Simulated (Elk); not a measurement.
**MnPd: near-edge spectrum at the Mn L2,3 edge**

```
CELL_PARAMETERS angstrom
2.87700 0.00000 0.00000
0.00000 2.87700 0.00000
0.00000 0.00000 3.58500
ATOMIC_POSITIONS crystal
Mn 0.00000 0.00000 0.00000
Pd 0.50000 0.50000 0.50000
```

Atoms are numbered in the order listed.

The conventional cell has a = 2.877 Å, b = 2.877 Å, c = 3.585 Å, α = 90.00°, β = 90.00°, γ = 90.00°. Around Mn (atom 1) lie 8 Pd at 2.71 Å and 4 Mn at 2.88 Å. Around Pd (atom 2) lie 8 Mn at 2.71 Å and 4 Pd at 2.88 Å.

The cell comes from COD entry 1522067, which wasn't checked; take it as a given geometry.

Runs of this kind can end on a higher state of the open shell or of the magnetic order, so this needn't be the ground state of the method.

Theory: Elk 11.2.3 with local patches, DFT, PBE, all-electron APW+lo, Dirac cores, scalar-relativistic bands with second-variational spin-orbit coupling.

Sampling and basis: a Γ-centred 11×11×9 k mesh, Fermi–Dirac smearing of 0.272 eV, R·Kmax = 8 on the mean sphere radius, lmax = 10, spin-polarised from start moments Mn1 up, magnetisation along z, ending with a spin moment of 4.15 μB in the cell; no run of a second program bears this one out, and levels, gaps and moments can depend on Elk's basis and start; second-variational spin–orbit splittings of p shells run somewhat low.

The Mn 2p shell is put among the bands by a local orbital, and Im ε is summed over dipole transitions between independent particles: no core hole and no many-body shifts, Lorentzian width 0.27 eV, then smoothed by a Gaussian of σ = 0.45 eV. The mean is that of the xx, yy and zz components. Energies count from the threshold (the core level to the lowest empty state), 619 eV on the Kohn–Sham scale; measured edges lie higher. Transitions from the deeper spin–orbit partner start 10.8 eV higher, and overlap the range shown. Heights depend on the basis, and the smearing of the occupations adds weight just under the threshold. Peak positions grow less certain, by 1 to 2 eV, past some 12 eV over an onset, and fine ripples come from the finite k mesh.

Intensity scaled to 100 at the maximum of the mean:

```tsv
E − threshold (eV)	mean	E ∥ x	E ∥ y	E ∥ z
-1.5	3	3	3	3
-0.5	10	11	11	10
0.4	38	40	40	34
1.3	79	79	79	79
2.3	99	95	95	105
3.2	58	58	58	58
4.2	28	29	29	28
5.1	17	17	17	16
6.0	12	12	12	12
7.0	13	12	12	13
7.9	14	14	14	14
8.9	14	14	14	13
9.8	16	16	16	15
10.8	23	24	24	22
11.7	40	41	41	37
12.6	53	51	51	55
13.6	41	40	40	42
14.5	23	24	24	23
15.5	18	17	17	18
16.4	15	15	15	15
17.3	15	15	15	15
```

(1) List the distinct peaks of the mean spectrum (prominence of 5 units or more within this range), on the full energy grid.

## Answers

(1) 2.1 eV (100), 12.8 eV (53).

The Elk run behind this (2 atoms in its input) took 17 min of wall time on one thread (processor not recorded).
